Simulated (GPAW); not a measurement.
Crystal: MgNi3C.

```
CELL_PARAMETERS angstrom
3.80890 0.00000 0.00000
0.00000 3.80890 0.00000
0.00000 0.00000 3.80890
ATOMIC_POSITIONS crystal
Ni 0.50000 0.50000 0.00000
Ni 0.50000 0.00000 0.50000
Ni 0.00000 0.50000 0.50000
Mg 0.00000 0.00000 0.00000
C 0.50000 0.50000 0.50000
```

Base run:

* Program: GPAW 26.7.0
* Functional: RPBE
* Potentials or basis: the program's PAW data sets (release 1.2.1) made for this functional
* Cutoff: 800 eV
* Basis: pw
* k mesh: 7 × 7 × 7
* Occupations: gaussian, width 0.02 eV
* Spin: collinear spin, ferromagnetic start
* Starting moments: [1.0, 1.0, 1.0, 0.0, 0.0] μB

Its results: band gap on the k mesh none (metal or under the smearing width); pressure 8.1 GPa; net moment 0.00 μB per cell.

The run is repeated on the same cell with these changes: functional from RPBE to PBEsol; potentials or basis from the program's PAW data sets (release 1.2.1) made for this functional to PAW data sets generated in the run's folder for this functional. What comes out?

Band gap on the k mesh none (metal or under the smearing width); pressure -3.4 GPa; net moment 0.00 μB per cell.

Caveats: the stock nickel data set gives pressures a few GPa off other programs.

Wall-clock times with 5 atoms in the input: PBEsol single point, 2.5 min; RPBE single point, 2.7 min. They ran on one thread of Arm Neoverse V1. This isn't a like-for-like benchmark. The hosts were shared with other jobs.
